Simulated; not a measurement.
Set up this calculation, as the native input.

```yaml
Task: density of states
Functional: PBEsol
Potentials_or_basis: all-electron LAPW, scalar-relativistic
Cutoff: 264 eV (chosen from the basis error)
Basis_error_allowed: 0.002 eV/atom
k_mesh: 10 × 10 × 5
Occupations: fermi-dirac, width 0.05 eV
Spin: collinear spin, ferromagnetic start
Starting_moments: "[3.0, 0.0, 0.0] μB"
Hubbard_terms: Fe d U = 8 eV
```

The system is FeSi2 (Linzhiite).

```xyz
3
Lattice="2.6840 0.0000 0.0000 0.0000 2.6840 0.0000 0.0000 0.0000 5.1280" Properties=species:S:1:pos:R:3 pbc="T T T"
Fe    0.0000    0.0000    0.0000
Si    1.3420    1.3420    3.7434
Si    1.3420    1.3420    1.3846
```

These files were run (other wordings do the same):

input.yaml

```yaml
crystal:
  lattice:
    - [2.684, 0.0, 0.0]
    - [0.0, 2.684, 0.0]
    - [0.0, 0.0, 5.128]
  atoms:
    - { symbol: Fe, position: [0.0, 0.0, 0.0], spin: 3.0 }
    - { symbol: Si, position: [0.5, 0.5, 0.73] }
    - { symbol: Si, position: [0.5, 0.5, 0.27] }
kpoints:
  mp_grid: { grid: [10, 10, 5] }
scf:
  occupations: { method: fermi_dirac, width: 0.05 }
hamiltonian:
  xc: pbesol
  pseudopotentials: { kind: all_electron, lapw: { basis_error: 0.002 } }
  hubbard:
    sites: [{ species: Fe, l: d, u_eff: 8 }]
    double_counting: fll
    projectors: ortho-atomic
magnetization:
  spin_polarized: true
output:
  forces: true
  stress: true
  eigenvalues: true
  dos: { projected: false, de: 0.1, e_range: [-10, 10] }
  hubbard: {}
```

Potentials or basis: all-electron LAPW, scalar-relativistic.

Launch:

```console
$ dft run input.yaml --threads 4 --pin off --max-ram 12288MiB --backend cpu --events-out ev --progress --plain --runs-dir out
```

Results of the run:

```yaml
Pressure: 26.3 GPa
Largest_force: 2.058 eV/Å
Band_gap_on_the_k_mesh: none (metal or under the smearing width)
Net_moment: 2.14 μB per cell
Absolute_moment: 2.63 μB per cell
Site_moments: Fe +2.33; Si -0.06 μB
```

Caveat: the magnetic state may not be the lowest; U is the effective U less J, on atomic orbitals that reach past the spheres; the U is typed as a test and isn't derived for this compound; forces of over 1 eV/Å show positions far from the minimum, so gaps and moduli don't describe the material at rest.

Wall time 15 s on 4 threads of Arm Neoverse V2, on a shared host, peak memory 0.58 GiB.
